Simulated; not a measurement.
Predict the output of the script below (the DFT code, driven from Python).

`nabi.py`:
```python
"""Density of NaBi less that of its sublattices."""

import warnings

import dft as az
import numpy as np

VECTORS = np.array([
    [3.40520362, 0.0, 0.0],
    [0.0, 3.40520362, 0.0],
    [0.0, 0.0, 4.86713862],
])
SITES = [
    ("Na", [0.5, 0.5, 0.5]),
    ("Bi", [0.0, 0.0, 0.0]),
]


def build(cell):
    crystal = az.Crystal(lattice=az.Lattice.of(cell))
    for symbol, position in SITES:
        crystal = crystal.atom(symbol, position)
    return crystal


def main() -> None:
    warnings.simplefilter("ignore", az.DeckWarning)

    # same cell, cutoff and mesh for the crystal and its parts
    def solve(crystal):
        return (
            crystal.calculation()
            .functional("lda")
            .occupations("Methfessel-Paxton", width=0.1)
            .basis(460, grid_basis="typed")
            .kpoints(9, 9, 6)
            .density()
            .run(threads=1)
        )


    whole = solve(build(VECTORS))
    difference = whole.density().channels[0].density_e_per_ang3.copy()
    binding = whole.report["free_energy_ev"]
    for element in ["Na", "Bi"]:
        part = az.Crystal(lattice=az.Lattice.of(VECTORS))
        for symbol, position in SITES:
            if symbol == element:
                part = part.atom(symbol, position)
        alone = solve(part)
        difference -= alone.density().channels[0].density_e_per_ang3
        binding -= alone.report["free_energy_ev"]
        print(f"{element} sublattice: {alone.report['n_electrons']:g} electrons, {alone.report['n_iterations']} iterations")

    voxel = abs(np.linalg.det(VECTORS)) / difference.size
    print(f"energy of the crystal less its unpolarised sublattices: {binding / len(SITES):.4f} eV/atom")
    print(f"net charge of the difference {difference.sum() * voxel:.5f} e, charge rearranged {0.5 * np.abs(difference).sum() * voxel:.3f} e")
    print(f"extremes {difference.min():.4f} and {difference.max():.4f} e/A^3")
    for (symbol, position) in SITES:
        index = tuple(int(round(p * n)) % n for p, n in zip(position, difference.shape))
        print(f"  change of the pseudo-density at the grid point nearest {symbol}: {difference[index]:+.4f} e/A^3")
    profile = difference.mean(axis=(0, 1))
    print("planar mean along the third vector:", np.round(profile[:: max(len(profile) // 12, 1)], 4))


if __name__ == "__main__":
    main()
```

Output of `python nabi.py`:
```text
Na sublattice: 9 electrons, 5 iterations
Bi sublattice: 15 electrons, 6 iterations
energy of the crystal less its unpolarised sublattices: -0.9552 eV/atom
net charge of the difference -0.00000 e, charge rearranged 0.218 e
extremes -0.0274 and 0.0337 e/A^3
  change of the pseudo-density at the grid point nearest Na: -0.0025 e/A^3
  change of the pseudo-density at the grid point nearest Bi: -0.0122 e/A^3
planar mean along the third vector: [-0.0057 -0.0021  0.0092  0.0101  0.0005 -0.0088 -0.0122 -0.0088  0.0005
  0.0101  0.0092 -0.0021]
```

What to keep in mind:
- For a metal this k-point mesh is coarse: on a finer one energies can move by several to tens of meV an atom and pressures by half a GPa or more, differences at one mesh by less.
- Spin-orbit coupling, which matters for elements this heavy, is left out.
- Densities and potentials on the grid are those of the valence electrons, and inside the cores they hang on the potentials used.
- The structure comes from a database of computed cells and needn't be a stable or known phase.
- Charge moved counts every rearrangement, bonding and polarisation too, and is no transfer between atoms; the bare sublattices are artificial references. Values near the nuclei depend on the potentials.
- Finished in 10 s on 1 thread of Arm Neoverse N1, with other jobs on the host, peak memory 0.4 GiB.
